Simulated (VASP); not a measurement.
A run of VASP 6.6.1:

Contents of INCAR:

```
SYSTEM = AlGaN2
PREC = Accurate
ENCUT = 520
EDIFF = 1E-6
ISMEAR = 0
SIGMA = 0.02
LREAL = .False.
LASPH = .True.
NELM = 100
ALGO = Fast
ISIF = 2
LWAVE = .False.
LCHARG = .False.
GGA = PE
NBANDS = 21
```

KPOINTS

```
Automatic mesh
0
Gamma
  10 10 6
  0 0 0
```

Contents of POSCAR:

```
AlGaN2
1.0
    3.1408770487      0.0000000000      0.0000000000
    0.0000000000      3.1408770487      0.0000000000
    0.0000000000      0.0000000000      4.4238379400
Al Ga N
1 1 2
Direct
    0.5000000000      0.5000000000      0.5000000000
    0.0000000000      0.0000000000      0.0000000000
    0.4526151461      0.0422366103      0.7146925179
    0.0000000000      0.5000000000      0.2617351900
```

Potentials or basis: VASP PAW PBE potentials, release 64 (Al, Ga_d, N).

The run is started by

```bash
$ cat potpaw_PBE.64/Al/POTCAR potpaw_PBE.64/Ga_d/POTCAR potpaw_PBE.64/N/POTCAR > POTCAR
$ mpirun -np 1 vasp_std > vasp.out
```

Hardware: 1 thread of AMD EPYC 9R14 (Zen 4) (shared host).

Task: How long does it take, and how much memory?

Result: It took 4 min on 1 thread of AMD EPYC 9R14 (Zen 4) (shared host), peak memory 0.34 GiB. Counts: scf iterations 15, k points 304.
